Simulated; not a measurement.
**In2Si2O7: which input changes reach the field gradients?**

Cell: a COD entry, its atoms then relaxed with PBE in this cell.

```cif
data_In2Si2O7
_symmetry_space_group_name_H-M 'Fd-3m:1'
_symmetry_Int_Tables_number 227
_cell_length_a 9.4130
_cell_length_b 9.4130
_cell_length_c 9.4130
_cell_angle_alpha 90.000
_cell_angle_beta 90.000
_cell_angle_gamma 90.000
loop_
_atom_site_label
_atom_site_type_symbol
_atom_site_symmetry_multiplicity
_atom_site_Wyckoff_symbol
_atom_site_fract_x
_atom_site_fract_y
_atom_site_fract_z
In In 16 c 0.6250 0.6250 0.1250
Si Si 16 d 0.1250 0.1250 0.6250
O9 O 8 a 0.7500 0.7500 0.2500
O11 O 48 f 0.0537 0.2500 0.7500
```

One atom of each set is listed; the run and its k-mesh use a cell of 22 atoms with edges of 6.66, 6.66, 6.66 Å.

Reference run. Level of theory: DFT, PBE, plane waves and PAW, scalar-relativistic, 420 eV cutoff, Γ-centred 4×4×4 k-points, Fermi–Dirac smearing 0.02 eV.

It gives V_zz (10²¹ V/m²) In -14.26 (η 0.00), O11 5.30 (η 0.95), among others. Each of these runs changes the input as listed (caps on SCF iterations aside):

A. total_charge: not typed → 4
B. scf.occupations: {method: fermi_dirac, width: 0.02} → {method: fixed}

(1) Which of these changes matter for the gradients?

## Answers

(1) 

```
run    In V_zz (η)  O11 V_zz (η)  largest change of a gradient tensor, all atoms                                                                                                              note
  A  -19.65 (0.00)  -5.39 (0.38)                                            8.87  converged; cell charge +4 on a uniform background; no gap left; on O11 the largest value lies along another axis
  B  -14.26 (0.00)   5.30 (0.95)                                            0.00                                                                                                         converged
```

Run A moves them most, on O11 (V_zz from 5.30 to -5.39). Run A holds a charge that the system can't hold, so its numbers aren't properties of the crystal. Run B holds fixed occupations, which suit only a cell with a gap, which doesn't reach the result here.

On the reference run: At this cell the PBE pressure is 10 GPa, so with PBE the cell would grow if it were relaxed. Without spin–orbit coupling (the program notes it for In) the gradients can shift by some per cent, and by up to a factor of two, as the program warns.

Time and hardware: 3 timed runs behind this (inputs of 22 atoms) needed 12 to 31 s of wall time each, on one thread of Intel Xeon Platinum 8488C (Sapphire Rapids). Launch command: `dft run input.yaml --threads 1 --pin off --max-ram 3072MiB --backend cpu --events-out ev --progress --plain --runs-dir out`. The hosts were shared, and the program was a development build.
